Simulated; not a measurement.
# CoTe: all-electron results

```yaml
crystal:
  lattice:
    - [3.88600, 0.00000, 0.00000]
    - [-1.94300, 3.36537, 0.00000]
    - [0.00000, 0.00000, 5.36000]
  atoms:
    - { symbol: Co, position: [0.00000, 0.00000, 0.00000] }
    - { symbol: Co, position: [0.00000, 0.00000, 0.50000] }
    - { symbol: Te, position: [0.33333, 0.66667, 0.25000] }
    - { symbol: Te, position: [0.66667, 0.33333, 0.75000] }
```

Atoms are numbered in the order listed.

The cell is COD entry 9008887, as deposited and not checked against the literature; nothing was relaxed. It differs from other determinations.

Spin–orbit coupling is left out, though it moves levels of the heavy atoms by tenths of an eV or more.

All numbers are computed: DFT, PBE, all-electron LAPW, scalar-relativistic; DFT, PBE, PAW with the program's default frozen-core files, scalar-relativistic.

For LAPW: a Γ-centred 11×11×7 k mesh, Fermi–Dirac smearing of 0.05 eV, basis error target 1 meV/atom, spin-polarised from start moments Co1 2, Co2 2 μB (the moments died away, and the run ended non-magnetic). PAW takes a cutoff of 420 eV at this cell. The runs share mesh, smearing and spin set-up. Values come from LAPW unless marked.

```json
{
  "Pressure at this cell": "0.22 GPa",
  "Band gap": "none: bands cross the Fermi level, a metal",
  "Stress xx, yy, zz (compression positive)": "0.90, 0.90, -1.15 GPa",
  "Density of states at the Fermi level (0.2 eV bin)": "3.04 states/eV per cell",
  "Löwdin charges (with 0.57 e of the cell spilling out of the atomic basis, so their sizes and signs hang on that basis)": "Co1 0.28, Te3 0.00 e",
  "Bader charges (from the PAW run)": "Co1 +0.05, Te3 -0.05 e",
  "Volume per atom": "17.52 Å³"
}
```

Run times: of two timed runs behind this (inputs of 4 atoms), the shorter needed 52 s of wall time and the longer 3 min, on one thread (processor not recorded). The program was a development build.
